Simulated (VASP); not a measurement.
Write the native input for VASP 6.6.1 that does the following.

```yaml
Task: single point
Functional: PBE
Potentials_or_basis: VASP PAW PBE potentials, release 64 (Ba_sv_GW, O_GW)
Cutoff: 450 eV
k_mesh: 5 × 5 × 5
Occupations: gaussian, width 0.02 eV
Spin: no spin polarisation
Further_INCAR_settings: ALGO = Fast; EDIFF = 1e-06
```

The structure of BaO lies in POSCAR:

```
BaO
1.0
    0.0000000000      2.7500000000      2.7500000000
    2.7500000000      0.0000000000      2.7500000000
    2.7500000000      2.7500000000      0.0000000000
Ba O
1 1
Direct
    0.0000000000      0.0000000000      0.0000000000
    0.5000000000      0.5000000000      0.5000000000
```

These files were run (other wordings do the same):

INCAR

```
SYSTEM = BaO
ALGO = Fast
EDIFF = 1E-6
ENCUT = 450
GGA = PE
ISIF = 2
ISMEAR = 0
LASPH = .True.
LCHARG = .True.
LELF = .True.
LREAL = .False.
LVHAR = .True.
LWAVE = .False.
NELM = 100
PREC = Accurate
SIGMA = 0.02
```

KPOINTS

```
k-points
0
Gamma
  5 5 5
  0 0 0
```

Potentials or basis: VASP PAW PBE potentials, release 64 (Ba_sv_GW, O_GW).

Run with:

```bash
$ cat potpaw_PBE.64/Ba_sv_GW/POTCAR potpaw_PBE.64/O_GW/POTCAR > POTCAR
$ mpirun -np 1 vasp_std > vasp.out
```

Results of the run:

```
Band gap on the k mesh : 2.23 eV, indirect (least direct gap 2.43 eV)
```

Caveat: spin-orbit coupling is left out, which moves the levels of the heavy elements; an odd mesh through Γ misses points on the zone boundary, where band edges often lie.

It took 8.7 s on 1 thread of Intel(R) Xeon(R) Platinum 8488C (Sapphire Rapids), on a shared host, peak memory 0.15 GiB.
